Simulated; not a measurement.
**CdAu: properties at the relaxed cell**

One table from this session's results is given with a row withheld; the runs are named, their logs left out.

The COD cell was measured well above room temperature, so it is larger than a cold one.

Method: DFT PBEsol, scalar-relativistic, plane waves, PAW.

1 further run of the same task is left out (set aside as unsound or not needed).

## The system as given

Symmetry: Pm-3m, No. 221, cubic system. The conventional cell has a = 3.317 Å, b = 3.317 Å, c = 3.317 Å, α = 90.00°, β = 90.00°, γ = 90.00°. Around Cd (site symmetry m-3m) lie 8 Au at 2.87 Å. Au (site symmetry m-3m) is surrounded by 8 Cd at 2.87 Å.

Structure file:

```
CELL_PARAMETERS angstrom
3.31743 0.00000 0.00000
0.00000 3.31743 0.00000
0.00000 0.00000 3.31743
ATOMIC_POSITIONS crystal
Cd 0.50000 0.50000 0.50000
Au 0.00000 0.00000 0.00000
```

It is the result of an earlier relaxation at this level (volume 18.25 Å³/atom; gap on the mesh: none (metal)).

Set-up of the first run:

File input.yaml:

```yaml
crystal:
  lattice:
    - [3.3174289782, 0.0, 0.0]
    - [0.0, 3.3174289782, 0.0]
    - [0.0, 0.0, 3.3174289782]
  atoms:
    - { symbol: Cd, position: [0.5, 0.5, 0.5] }
    - { symbol: Au, position: [0.0, 0.0, 0.0] }
basis:
  ecutwfc: 420
kpoints:
  mp_grid: { grid: [12, 12, 12] }
  band_path:
    path:
      - [[0.0, 0.0, 0.0], [0.0, 0.5, 0.0], [0.5, 0.5, 0.0], [0.0, 0.0, 0.0], [0.5, 0.5, 0.5], [0.0, 0.5, 0.0]]
      - [[0.5, 0.5, 0.5], [0.5, 0.5, 0.0]]
    npoints: 14
hamiltonian:
  xc: pbesol
scf:
  occupations: { method: gaussian, width: 0.1 }
  n_extra_bands: 6
output:
  forces: true
  stress: true
  eigenvalues: true
  populations: true
  dos: { projected: true, de: 0.02, nscf_kmesh: { grid: [18, 18, 18] } }
  bader: true
  write_density: true
  write_potential: true
  elf: true
  volumetric_format: npy
```

Run with:

```bash
dft run input.yaml --threads 1 --pin off --max-ram 2560MiB --backend cpu --events-out ev --progress --plain --runs-dir out
```

Steps of the session up to this table: Static run: bands, density of states and charges; The cell as listed, for comparison; Volume × 0.97; Point at V/V0 = 1.03; Point at V/V0 = 0.94; The cell scaled to 1.06 of its volume; Volume × 0.91; The cell scaled to 1.10 of its volume; The cell scaled to 0.88 of its volume.

One table of the session follows, with a row left open; its other results are not shown here.

It belongs to the step «Fit of the equation of state». 

```
volume (Å³/atom)  energy above the lowest point (meV/atom)  pressure (GPa)
          16.064                                     127.6           21.50
          16.612                                      66.6           14.44
          17.159                                      27.5            8.65
          17.707                                       6.4            3.90
          18.255                                       0.0            0.01
          18.802                                       5.6           -3.16
          19.350                                         ?               ?
          20.080                                      53.6           -8.44
```

**Question.** Estimate the row for volume (Å³/atom) = 19.350.

Worked estimate for «energy above the lowest point (meV/atom)». A straight line through the neighbours (18.802, 5.6) and (20.080, 53.6) gives 5.6 + (53.6 − 5.6) × (19.350 − 18.802) / (20.080 − 18.802) = 26.2; a parabola fitted to 3 rows on both sides gives 20.2.

**Answer.** energy above the lowest point (meV/atom): 21.0; pressure (GPa): -5.74. In «energy above the lowest point (meV/atom)» the line misses by +5.2 and the parabola by -0.8.

Wall-clock times with 2 atoms in the input, where recorded: PBEsol single point (9 runs), 2.6 to 23 s each; PBEsol cell relaxation, 20 s. They ran on one thread of Arm Neoverse V1 or Arm Neoverse V2. Each time covers all that its run computed. The hosts were shared, and the program was a development build.
